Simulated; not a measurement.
Here are 2 structures of Mg₃ZnO₄, each relaxed with r2SCAN. Calculated for a static, non-magnetic cell.

database Pm-3m (8 atoms):
```
CELL_PARAMETERS angstrom
4.22262 0.00000 0.00000
0.00000 4.22262 0.00000
0.00000 0.00000 4.22262
ATOMIC_POSITIONS crystal
Mg 0.00000 0.50000 0.50000
Mg 0.50000 0.00000 0.50000
Mg 0.50000 0.50000 0.00000
Zn 0.00000 0.00000 0.00000
O 0.50000 0.00000 0.00000
O 0.50000 0.50000 0.50000
O 0.00000 0.00000 0.50000
O 0.00000 0.50000 0.00000
```

database R-3m (8 atoms):
```
CELL_PARAMETERS angstrom
1.49324 0.86212 9.73541
-1.49324 0.86212 9.73541
0.00000 -1.72424 9.73541
ATOMIC_POSITIONS crystal
Mg 0.75031 0.75031 0.75031
Mg 0.50000 0.50000 0.50000
Mg 0.24969 0.24969 0.24969
Zn 0.00000 0.00000 0.00000
O 0.87482 0.87482 0.87482
O 0.62366 0.62366 0.62366
O 0.37634 0.37634 0.37634
O 0.12518 0.12518 0.12518
```

(1) Which is lowest in energy with r2SCAN, and by how much?

(2) Does the order change among the functionals that relaxed these cells?

(3) What gaps does HSE06 give on these cells?

(4) What gaps does PBE give on these cells?

Results:

(1) Among these cells the lowest with r2SCAN is database Pm-3m (8 atoms), 3 meV an atom below the next, database R-3m (8 atoms). Other structures, not computed here, could lie lower.

(2) Not for the lowest cell. PBE agrees on the lowest cell. PBE: database Pm-3m (8 atoms) 0, database R-3m (8 atoms) 4 meV an atom.

(3) database Pm-3m (8 atoms): 4.21 i (M → Γ); database R-3m (8 atoms): 5.19 i (T → Γ) (eV; d direct, i indirect).

(4) database Pm-3m (8 atoms): 2.34 i (R–M (0.67) → Γ); database R-3m (8 atoms): 3.39 i (T → Γ) (eV; d direct, i indirect).

The meshes of the hybrids are coarse, so their gaps aren't converged to the digits shown.

Wall-clock times with 8 atoms in the input: PBE band structure (2 runs), 2.2 to 7.5 s each; PBE relaxation (2 runs), 3.8 to 10 s each; r2SCAN single point (2 runs), 3 to 13 s each; r2SCAN relaxation (2 runs), 9.4 to 37 s each; HSE06 single point (2 runs), 34 s to 2.8 min each. They ran on 4 threads of Arm Neoverse V1 or Arm Neoverse V2. This isn't a like-for-like benchmark. The hosts were shared, so the times are rough. The program was a development build.
